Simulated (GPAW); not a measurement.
The system is Nb3In.

```
In Nb
1.0
     5.30300    0.00000    0.00000
     0.00000    5.30300    0.00000
     0.00000    0.00000    5.30300
In Nb
2 6
Direct
  0.50000 0.50000 0.50000
  0.00000 0.00000 0.00000
  0.00000 0.50000 0.25000
  0.00000 0.50000 0.75000
  0.50000 0.25000 0.00000
  0.75000 0.00000 0.50000
  0.50000 0.75000 0.00000
  0.25000 0.00000 0.50000
```

| Quantity | Value |
| --- | --- |
| Program | GPAW 26.7.0 |
| Task | relaxation of cell and atoms |
| Functional | PBEsol |
| Dispersion | D3 |
| Potentials or basis | PAW data sets generated in the run's folder for this functional |
| Cutoff | 600 eV |
| Basis | pw |
| k mesh | 4 × 4 × 4 |
| Occupations | fermi-dirac, width 0.05 eV |
| Spin | no spin polarisation |

At the start: pressure -9.7 GPa; volume 18.64 Å³/atom.

**Question.** Where does the relaxation end?

**Answer.** Over 4 steps the energy falls by 37.0 meV/atom and the volume is 17.50 Å³/atom (-6.1 %); space group Pm-3n (No. 223, to 0.05 Å).

Step by step:
```tsv
step	energy change (eV)	largest force (eV/Å)	pressure (GPa)	volume (Å³)
1	0.0000	0.0000	-9.72	149.13
2	-0.0527	0.0000	-8.91	148.23
3	-0.2943	0.0001	0.85	139.32
4	-0.2961	0.0000	-0.06	140.03
```

Final structure:
```xyz
8
Lattice="5.1928 0.0000 0.0000 0.0000 5.1928 0.0000 0.0000 0.0000 5.1928" Properties=species:S:1:pos:R:3 pbc="T T T"
In    2.5964    2.5964    2.5964
In    0.0000    0.0000    0.0000
Nb    0.0000    2.5964    1.2982
Nb    0.0000    2.5964    3.8946
Nb    2.5964    1.2982    0.0000
Nb    3.8946    0.0000    2.5964
Nb    2.5964    3.8946    0.0000
Nb    1.2982    0.0000    2.5964
```

Caveat: the real-space grid changes only in steps as the cell moves; pairwise dispersion overbinds metals, which lowers pressure and volume.

The PBEsol+D3 cell relaxation behind this (8 atoms in its input) needed 5.6 min of wall time on one thread of Arm Neoverse V2. The host was shared with other jobs.
